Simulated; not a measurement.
Level of theory: DFT PBE, scalar-relativistic, plane waves, PAW. All cells share a 420 eV cutoff and Γ-centred k meshes spaced at most about 0.3 Å⁻¹ (2π included). No spin polarisation.

These are static total energies at zero pressure.

Two forms of BaMgF₄ were relaxed alike.

1.

```xyz
12
Lattice="2.0725 -7.4547 0.0000 2.0725 7.4547 0.0000 0.0000 0.0000 5.9158" Properties=species:S:1:pos:R:3 pbc="T T T"
Ba    2.0725    5.1954    5.6578
Ba    2.0725   -5.1954    2.6998
Mg    2.0725   -1.2430    2.9584
Mg    2.0725    1.2430    0.0004
F     2.0725   -2.9225    4.0718
F     2.0725    2.9225    1.1139
F     2.0725   -2.3969    1.3589
F     2.0725    2.3969    4.3169
F     2.0725   -0.4206    4.8454
F     2.0725    0.4206    1.8875
F     2.0725    6.2725    3.0507
F     2.0725   -6.2725    0.0928
```

2.

```xyz
6
Lattice="3.7857 -3.8753 0.0000 3.7857 3.8753 0.0000 0.0000 0.0000 3.5520" Properties=species:S:1:pos:R:3 pbc="T T T"
Ba    0.0000    0.0000    0.0000
Mg    3.7857    0.0000    1.7760
F     1.8367    0.0000    1.7760
F     5.7347    0.0000    1.7760
F     3.7857   -1.2835    0.0000
F     3.7857    1.2835    0.0000
```

Question: Which is lower in energy, and by how much?

Answer: Cell 1 is lower, by 158 meV/atom. Cell 1 has space group Cmc2_1 (No. 36), 15.2 Å³/atom and a gap of 6.85 eV on its mesh; cell 2 has Ba and Mg ordered on rutile sites, space group Cmmm (No. 65), 17.4 Å³/atom and a gap of 5.78 eV. Counting F atoms around Ba and Mg (those within 1.25 times the shortest such distance or 1.15 times the sum of covalent radii; a plus sign parts nearer from farther groups), cell 1 has Ba 9, Mg 6 and cell 2 has Ba 6, Mg 2+4. The denser one is the lower, and pressure would at first widen the difference. In cell 1, around Ba lie 8 F at 2.63–2.89 Å, 1 F at 3.10 Å, 2 F at 3.46–3.48 Å and 2 Mg at 3.55 Å; Mg has 6 F at 1.97–2.08 Å and 2 Ba at 3.55 Å; F on its first site is surrounded by 1 Mg at 2.02 Å, 2 F at 2.62–2.76 Å and 3 Ba at 2.65–2.69 Å; 3 more sites not described. In cell 2, Ba is surrounded by 6 F at 2.55–2.59 Å; Mg is surrounded by 2 F at 1.95 Å and 4 F at 2.19 Å; F on a site of symmetry 2mm has 1 Mg at 1.95 Å and 2 Ba at 2.55 Å; 1 more site not described. Origin: cell 1, reached from a measured cell (COD), among other starts; cell 2, invented.

Kohn–Sham gaps at this level usually fall short of measured ones. Cells relaxed within their symmetry can be saddle points.
